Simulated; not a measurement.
## AlP with La replacing Al: Gradients around a point defect

Defect: La replacing Al, neutral cell, 54 atoms; a supercell of AlP (zinc blende type, F-43m) built from a computed structure from the Materials Project (it need not be an observed phase), with the ions relaxed around the defect (PBE).

```cif
data_LaAl26P27
_symmetry_space_group_name_H-M 'F-43m'
_symmetry_Int_Tables_number 216
_cell_length_a 16.4189
_cell_length_b 16.4189
_cell_length_c 16.4189
_cell_angle_alpha 90.000
_cell_angle_beta 90.000
_cell_angle_gamma 90.000
loop_
_atom_site_label
_atom_site_type_symbol
_atom_site_symmetry_multiplicity
_atom_site_Wyckoff_symbol
_atom_site_fract_x
_atom_site_fract_y
_atom_site_fract_z
La La 4 a 0.0000 0.0000 0.0000
Al2 Al 48 h 0.1691 0.0002 0.1691
Al5 Al 16 e 0.3335 0.8335 0.1665
Al9 Al 16 e 0.6666 0.6666 0.3334
Al15 Al 24 f 0.5000 0.6666 0.5000
P28 P 16 e 0.0957 0.9043 0.0957
P29 P 24 g 0.2500 0.9165 0.2500
P33 P 48 h 0.5833 0.7501 0.4167
P41 P 16 e 0.4167 0.5833 0.4167
P54 P 4 c 0.7500 0.2500 0.7500
```

One atom of each set is listed; the run and its k-mesh use a cell of 54 atoms with edges of 11.61, 11.61, 11.61 Å.

The numbers come from a DFT calculation (PBE, plane waves and PAW, scalar-relativistic, 420 eV cutoff, Γ-centred 2×2×2 k-points, Fermi–Dirac smearing 0.01 eV).

C_Q = eQV_zz/h, which is 24.18 MHz for Q = 1 b and V_zz = 10²¹ V/m²; η = (V_xx − V_yy)/V_zz.

Moments used: Q(139La) = 206.0 mb; Q(27Al) = 146.6 mb. A dash for C_Q marks nuclei without such a moment.

(1) List the sites by distance from the defect with their parameters.

Answers

(1) The run is not spin-polarised.

```json
{"site": "La", "atoms alike": "1", "distance (Å)": "0.00", "to the next image (Å)": "11.61", "V_zz (10²¹ V/m²)": "0.00", "η": "–", "C_Q (MHz)": "0"}
{"site": "P28", "atoms alike": "4", "distance (Å)": "2.72", "to the next image (Å)": "9.52", "V_zz (10²¹ V/m²)": "-5.73", "η": "0.00", "C_Q (MHz)": "–"}
{"site": "Al2", "atoms alike": "12", "distance (Å)": "3.93", "to the next image (Å)": "7.68", "V_zz (10²¹ V/m²)": "-0.71", "η": "0.36", "C_Q (MHz)": "-2.50"}
{"site": "P33", "atoms alike": "12", "distance (Å)": "4.54", "to the next image (Å)": "8.10", "V_zz (10²¹ V/m²)": "0.098", "η": "0.30", "C_Q (MHz)": "–"}
{"site": "Al15", "atoms alike": "6", "distance (Å)": "5.47", "to the next image (Å)": "8.65", "V_zz (10²¹ V/m²)": "0.022", "η": "0.99", "C_Q (MHz)": "0.077"}
{"site": "P29", "atoms alike": "6", "distance (Å)": "5.96", "to the next image (Å)": "5.96", "V_zz (10²¹ V/m²)": "-1.44", "η": "0.04", "C_Q (MHz)": "–"}
{"site": "Al9", "atoms alike": "4", "distance (Å)": "6.70", "to the next image (Å)": "6.70", "V_zz (10²¹ V/m²)": "-0.009", "η": "0.00", "C_Q (MHz)": "-0.031"}
{"site": "Al5", "atoms alike": "4", "distance (Å)": "6.70", "to the next image (Å)": "6.70", "V_zz (10²¹ V/m²)": "-0.010", "η": "0.00", "C_Q (MHz)": "-0.037"}
{"site": "P54", "atoms alike": "1", "distance (Å)": "7.11", "to the next image (Å)": "7.11", "V_zz (10²¹ V/m²)": "0.00", "η": "–", "C_Q (MHz)": "–"}
{"site": "P41", "atoms alike": "4", "distance (Å)": "7.11", "to the next image (Å)": "7.11", "V_zz (10²¹ V/m²)": "-0.096", "η": "0.00", "C_Q (MHz)": "–"}
```

In the pure host every site is cubic and has no gradient, so all of these come from the defect and its images; values under about 0.05 can also be noise of the relaxation.

The impurity has 4 P at 2.72 Å.

The defect repeats with the cell of 54 atoms, so it feels its images. P29, Al9, Al5, P54 and P41 lie about as near to a second image as to the first, so V_zz and η there (zeros too) aren't those beside a lone defect. The relaxation keeps the site symmetry -43m of the start, so the impurity can't leave its site; a start off the site could end lower. Without spin–orbit coupling (the program notes it for La) the gradients can shift by some per cent, and by up to a factor of two, as the program warns.

Cost: the run behind this (54 atoms in its input) needed 3.5 min on one thread of Arm Neoverse V1. Launch command: `dft run input.yaml --threads 1 --pin off --max-ram 3072MiB --backend cpu --events-out ev --progress --plain --runs-dir out`. The machine was shared, and the program was a development build.
